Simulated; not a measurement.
# Sb2Ru (Pnnm): band structure with PBEsol

Aim: the band structure of Sb2Ru with PBEsol.

Everything below comes from runs of the program. Logs are shortened: lines on timing, memory, paths and dates and some standing lists are left out, and cuts for length are marked.

**The experiment to reproduce.**

“Huge Thermoelectric Power Factor: FeSb2 versus FeAs2 and RuSb2”, 2009, arxiv:0910.0784 reports, for a bulk crystal of Sb2Ru: band gap 0.29 eV (from transport).

How close the calculation comes is told below.

### 1 The crystal as given

It takes space group Pnnm (No. 58, orthorhombic). Conventional cell: a = 5.951 Å, b = 6.674 Å, c = 3.179 Å, α = 90.00°, β = 90.00°, γ = 90.00°. Around Sb (site symmetry m) lie 3 Ru at 2.63 to 2.65 Å and 1 Sb at 2.86 Å. Ru (site symmetry 2/m) is surrounded by 6 Sb at 2.63 to 2.65 Å.

### 2 Band structure, PBEsol

Contents of input.yaml:

```yaml
crystal:
  lattice:
    - [5.9514, 0.0, 0.0]
    - [0.0, 6.6743, 0.0]
    - [0.0, 0.0, 3.179]
  atoms:
    - { symbol: Sb, position: [0.3188, 0.859, 0.5] }
    - { symbol: Sb, position: [0.6812, 0.141, 0.5] }
    - { symbol: Sb, position: [0.8188, 0.641, 0.0] }
    - { symbol: Sb, position: [0.1812, 0.359, 0.0] }
    - { symbol: Ru, position: [0.5, 0.5, 0.5] }
    - { symbol: Ru, position: [0.0, 0.0, 0.0] }
hamiltonian:
  xc: pbesol
  pseudopotentials: { kind: paw }
kpoints:
  mp_grid: { grid: [5, 4, 8] }
  band_path:
    path:
      - [[0.0, 0.0, 0.0], [0.0, 0.0, 0.5], [0.5, 0.0, 0.5], [0.5, 0.0, 0.0], [0.0, 0.0, 0.0], [0.0, 0.5, 0.0], [0.0, 0.5, 0.5], [0.5, 0.5, 0.5], [0.5, 0.5, 0.0], [0.0, 0.5, 0.0]]
      - [[0.5, 0.0, 0.0], [0.5, 0.5, 0.0]]
      - [[0.0, 0.5, 0.5], [0.0, 0.0, 0.5]]
      - [[0.5, 0.0, 0.5], [0.5, 0.5, 0.5]]
    npoints: 14
scf:
  occupations: { method: fermi_dirac, width: 0.05 }
  n_extra_bands: 15
output:
  forces: true
  stress: true
  eigenvalues: true
  fatbands: true
```

Potentials or basis: built-in PAW.

Run with:

```bash
dft run input.yaml --threads 2 --pin off --max-ram 5632MiB --backend cpu --events-out ev --progress --plain --runs-dir out
```

The log of the run:

```text
Warning: RAYON_NUM_THREADS=2 ignored (pool sized by the plan → 2); use --threads N
scf.n_extra_bands = 15 over 46 filled bands (N_el = 92.0): the run solves 61 bands
Engine: dft, aarch64-unknown-linux-gnu
Pseudopotentials: kind: paw
Pseudopotential: Sb, paw, valence charge 15, recommended cutoff 420 eV (normal), Sb.paw
Pseudopotential: Ru, paw, valence charge 16, recommended cutoff 420 eV (normal), Ru.paw
Functional definition: PBEsol
  exchange = pbesol_x
  correlation = pbesol_c
Crystal: 6 atoms, lattice volume = 126.274 Å³
Basis set: ecut = 420 eV, 2471 PW (Γ), exchange–correlation on 80×90×48 points (8 copies of the dense FFT grid, shifted against one another)
Bands: 61, of which v1, the nominal top of the filled ones, is band 46 counted from 1 (45 counted from 0)
Symmetry: 8 space group operations
Space group: Pnnm (ITA 58), of the structure as read, at distance tolerance 5.0e-5 Å
k-points: 45 of 160
Non-local potential: Sb, projectors of the file, l = 0: 2, l = 1: 2, l = 2: 2, l = 3: 2
Non-local potential: Ru, projectors of the file, l = 0: 3, l = 1: 2, l = 2: 2, l = 3: 1
PAW form: soft (Blöchl's): semilocal exchange-correlation on the pseudo side does not see the compensation charge
PAW frozen core: Sb, regenerated for the run's functional, and the local potential with it (the file was generated under x = pbe(κ = 0.804, μ = 0.2195149727645171), c = pbe(β = 0.06672455060314922))
PAW frozen core: Ru, regenerated for the run's functional, and the local potential with it (the file was generated under x = pbe(κ = 0.804, μ = 0.2195149727645171), c = pbe(β = 0.06672455060314922))
PAW one-centre angular grid: Sb, 590 points (default); XC on 64 Gauss nodes
PAW one-centre angular grid: Ru, 590 points (default); XC on 64 Gauss nodes
Initial density: superposition of atomic densities (neutral atoms: chi_scale 0, normalization atom), corrected by the library's trained network
Initial wavefunctions: pseudopotential atomic-orbital guess
Functional: x = pbesol(κ = 0.804, μ = 0.12345679012345678), c = pbesol(β = 0.046)
SCF iter   1: F=—  HF=-37266.901978 eV  |F-HF|=—  |Δ(HF+E_count)|=         —  Δρ=7.88e-3  dr2=1.10e-1  ethr=1.77e-3  ⟨swp⟩=6.3  Hψ=10914  notcnv=0  defer=126
preconditioner: auto → Resta (q_TF=auto, 2.588 Å⁻¹)  ε∞=2.7  [insulator: Δε(μ)=0.210 eV  Ē_g=22.224 eV  σ=0.050 eV  W_gap=0.77  n_scr=38 (ndim 8)  ℏωp=28.8 eV  f_vac=0.000  D(μ)=0.17/eV (n_scr^D=0)  ε∞_Penn≈2.7]
SCF iter   2: F=—  HF=-37266.886803 eV  |F-HF|=—  |Δ(HF+E_count)|=   1.52e-2  Δρ=3.10e-3  dr2=1.87e-2  ethr=1.19e-4  ⟨swp⟩=2.0  Hψ=3571  notcnv=0  defer=267
SCF iter   3: F=—  HF=-37266.884172 eV  |F-HF|=—  |Δ(HF+E_count)|=   2.63e-3  Δρ=4.23e-4  dr2=2.27e-4  ethr=2.03e-5  ⟨swp⟩=2.0  Hψ=2780  notcnv=0  defer=267
SCF iter   4: F=—  HF=-37266.884163 eV  |F-HF|=—  |Δ(HF+E_count)|=   9.15e-6  Δρ=5.72e-5  dr2=2.60e-6  ethr=2.46e-7  ⟨swp⟩=2.0  Hψ=4444  notcnv=0  defer=267
SCF iter   5: F=—  HF=-37266.884175 eV  |F-HF|=—  |Δ(HF+E_count)|=   1.23e-5  Δρ=1.80e-5  dr2=2.71e-7  ethr=2.83e-9  ⟨swp⟩=2.0  Hψ=4363  notcnv=0  defer=267
SCF iter   6: F=-37266.884175 eV  HF=-37266.884175 eV  |F-HF|=3.06e-10  |Δ(HF+E_count)|=   4.24e-9  Δρ=2.92e-6  dr2=7.92e-9  ethr=1.09e-10  ⟨swp⟩=11.5  Hψ=14781  notcnv=0
SCF 1 converged in 6 iterations: F = -37266.884175 eV  dr2 = 7.92e-9
NSCF: frozen V_eff on 172 k-points
SCF converged after 6 iterations
Free energy (F): -37266.884175 eV
Harris-Foulkes:  -37266.884175 eV  (|F-HF|=3.06e-10)
Internal energy: -37266.881353 eV  (E = F + TS)
E sigma→0 (E₀):  -37266.882764 eV
Entropy (-TS):   -0.002822 eV (-0.470 meV/atom)
Fermi energy:    14.479793 eV
--- Per-component energies (eV) ---
  E_band       = -755.019946
  E_kinetic    = 1869.078202
  E_local      = -9023.640667  (includes V_loc(G=0)·N_el)
  E_nonlocal   = 2156.350166
  E_hartree    = 3774.253999
  E_xc         = -932.398365
  E_vxc        = -868.815461  (∫ρ·V_xc dr)
  E_paw        = -24806.917998  (= ΣΔE_a)
  E_vpaw       = -2436.494995  (= ΣTr[D̂ρ^β])
  E_aug_tail   = -0.000403  (compensation charges beyond the density's cutoff)
  E_ewald      = -10305.440306
  E_core_change = 1.834020  (= ΣΔE_core)
  E_smearing   = -0.002822  (= −TS)
  E_closure    = -0.000000  (closes the sum)
  Σ components = -37266.884175   (vs F -37266.884175, Δ=0.00e0)
--- Forces (eV/Å), atoms counted from 1 ---
  atom   1  Sb    -0.07011605    -0.15383654     0.00000000
  atom   2  Sb     0.07011605     0.15383654     0.00000000
  atom   3  Sb    -0.07011605     0.15383654     0.00000000
  atom   4  Sb     0.07011605    -0.15383654     0.00000000
  atom   5  Ru     0.00000000     0.00000000     0.00000000
  atom   6  Ru    -0.00000000    -0.00000000     0.00000000
  max |Σ_I F_I| component: 2.78e-17 eV/Å
--- Stress (GPa, compression-positive) ---
        0.086111       0.000000       0.000000
        0.000000      -0.595639       0.000000
        0.000000       0.000000      -0.221210
  P = ⅓ Tr σ = -0.2436 GPa (-2.436 kbar)
--- Band table (eV; the first three rows and the last of 45) ---
  k-point 0: bands = ["-57.6014", "-57.6011", "-27.7601", "-27.7597", "-27.7136", "-27.7128", "-27.5056", "-27.5047", "-14.3390", "-14.3326", "-14.2517", "-14.2500", "-14.2253", "-14.2104", "-14.1795", "-14.1650", "-14.1611", "-14.1487", "-14.1411", "-14.1382", "-14.1309", "-14.1279", "-14.1272", "-14.1222", "-14.0914", "-14.0718", "-14.0518", "-14.0389", "2.0034", "4.0878", "5.0401", "5.4364", "8.6730", "9.3242", "10.5656", "11.0617", "11.4471", "11.7304", "12.0297", "12.5621", "12.7375", "12.7644", "13.2976", "13.7760", "13.8055", "13.8412", "16.2174", "16.8931", "18.0007", "18.4609", "19.1125", "19.7478", "19.9678", "21.1722", "21.4729", "22.2174", "23.1676", "23.6216", "23.8660", "24.1740", "24.2784"]
  k-point 1: bands = ["-57.6004", "-57.6002", "-27.7586", "-27.7582", "-27.7289", "-27.7281", "-27.5041", "-27.5033", "-14.3236", "-14.3175", "-14.2321", "-14.2319", "-14.2305", "-14.2180", "-14.1828", "-14.1706", "-14.1552", "-14.1455", "-14.1438", "-14.1373", "-14.1371", "-14.1354", "-14.1298", "-14.1255", "-14.0896", "-14.0714", "-14.0508", "-14.0394", "2.2390", "4.2922", "5.2123", "5.5838", "8.9382", "9.5535", "10.7765", "10.8786", "11.5235", "11.6156", "11.9485", "12.6066", "12.9127", "12.9695", "13.2604", "13.5277", "13.6772", "13.7301", "15.4750", "16.3070", "17.4209", "17.9565", "18.8099", "19.4911", "19.4924", "19.9736", "20.3821", "22.1916", "23.9709", "23.9752", "24.0161", "24.3262", "24.7414"]
  k-point 2: bands = ["-57.5980", "-57.5979", "-27.7658", "-27.7651", "-27.7549", "-27.7546", "-27.5007", "-27.5000", "-14.2894", "-14.2848", "-14.2468", "-14.2363", "-14.1913", "-14.1847", "-14.1830", "-14.1829", "-14.1556", "-14.1529", "-14.1487", "-14.1478", "-14.1375", "-14.1352", "-14.1291", "-14.1264", "-14.0849", "-14.0709", "-14.0487", "-14.0409", "2.9319", "4.8618", "5.6998", "5.9937", "9.6544", "10.2187", "10.4897", "11.0159", "11.1607", "11.1920", "12.0949", "12.4962", "12.7201", "13.0391", "13.0592", "13.4003", "13.4456", "13.5916", "14.5244", "15.5364", "16.2211", "16.8860", "17.2262", "18.9772", "19.5407", "19.6351", "20.0779", "21.4032", "22.1565", "22.8509", "23.0565", "23.1221", "24.1847"]
  k-point 44: bands = ["-57.5946", "-57.5946", "-27.8174", "-27.8174", "-27.7496", "-27.7496", "-27.4956", "-27.4956", "-14.2631", "-14.2631", "-14.2476", "-14.2476", "-14.2099", "-14.2099", "-14.1763", "-14.1763", "-14.1635", "-14.1635", "-14.1297", "-14.1297", "-14.1179", "-14.1179", "-14.0942", "-14.0942", "-14.0737", "-14.0737", "-14.0485", "-14.0485", "5.3183", "5.3183", "6.8794", "6.8794", "9.0119", "9.0119", "9.6277", "9.6277", "11.2804", "11.2804", "11.7654", "11.7654", "12.7940", "12.7940", "12.8958", "12.8958", "14.3896", "14.3896", "15.1027", "15.1027", "16.9207", "16.9207", "17.5387", "17.5387", "19.1452", "19.1452", "19.5525", "19.5525", "20.5333", "20.5333", "21.8704", "21.8704", "22.2225"]
```

It took 36 s on 2 threads of Arm Neoverse V2, shared host; peak memory 0.81 GiB.

What came out:

| Item | Value |
| --- | --- |
| Free energy | -37266.8842 eV |
| Pressure | -0.2 GPa |
| Largest force | 0.169 eV/Å |
| Band gap along the path | none (metal or under the smearing width) |

Forces in eV/Å, atoms in the order of the input:
```
Sb  -0.070 -0.154  0.000
Sb   0.070  0.154  0.000
Sb  -0.070  0.154  0.000
Sb   0.070 -0.154  0.000
Ru   0.000  0.000  0.000
Ru   0.000  0.000  0.000
```

Levels at the corners of the path, in eV from the Fermi level:
```csv
point,band 43,band 44,band 45,band 46,band 47,band 48,band 49,band 50
Γ,-1.18,-0.70,-0.67,-0.64,1.74,2.41,3.52,3.98
X,-1.38,-1.38,-0.71,-0.71,0.59,0.59,1.94,1.94
S,-1.60,-1.60,-0.97,-0.97,0.99,0.99,1.91,1.91
Y,-0.82,-0.82,-0.73,-0.73,2.83,2.83,3.91,3.91
Γ,-1.18,-0.70,-0.67,-0.64,1.74,2.41,3.52,3.98
Z,-0.76,-0.76,-0.55,-0.55,2.36,2.36,2.81,2.81
U,-1.73,-1.73,-0.19,-0.19,0.53,0.53,0.93,0.93
R,-1.59,-1.59,0.03,0.03,0.62,0.62,2.35,2.35
T,-0.87,-0.87,-0.65,-0.65,1.36,1.36,4.23,4.23
Z,-0.76,-0.76,-0.55,-0.55,2.36,2.36,2.81,2.81
Y,-0.82,-0.82,-0.73,-0.73,2.83,2.83,3.91,3.91
T,-0.87,-0.87,-0.65,-0.65,1.36,1.36,4.23,4.23
U,-1.73,-1.73,-0.19,-0.19,0.53,0.53,0.93,0.93
X,-1.38,-1.38,-0.71,-0.71,0.59,0.59,1.94,1.94
S,-1.60,-1.60,-0.97,-0.97,0.99,0.99,1.91,1.91
R,-1.59,-1.59,0.03,0.03,0.62,0.62,2.35,2.35
```

Caveat: spin-orbit coupling is left out, which moves the levels of the heavy elements; the PAW data sets come from PBE, with cores solved anew for the run's functional, which leaves a small shift of forces and pressure.

### 3 The reference run

An earlier run on the cell as given: functional PBEsol; potentials or basis built-in PAW; cutoff 420 eV (not typed: the program's choice for these potentials); k mesh 5 × 4 × 8; occupations fermi-dirac, width 0.05 eV; no spin polarisation.

* Pressure: -0.2 GPa
* Largest force: 0.169 eV/Å
* Band gap on the k mesh: 0.13 eV, indirect (least direct gap 0.48 eV)

### 4 Against experiment

Step 2. Measured gap of Sb2Ru: 0.29 eV (from transport; “Huge Thermoelectric Power Factor: FeSb2 versus FeAs2 and RuSb2”, 2009, arxiv:0910.0784). This calculation gives 0.00 eV (-0.29 eV). Spin-orbit coupling on Ru, Sb is left out. The value is that of PBEsol, without temperature or zero-point motion. Semilocal functionals fall short of measured gaps as a rule.
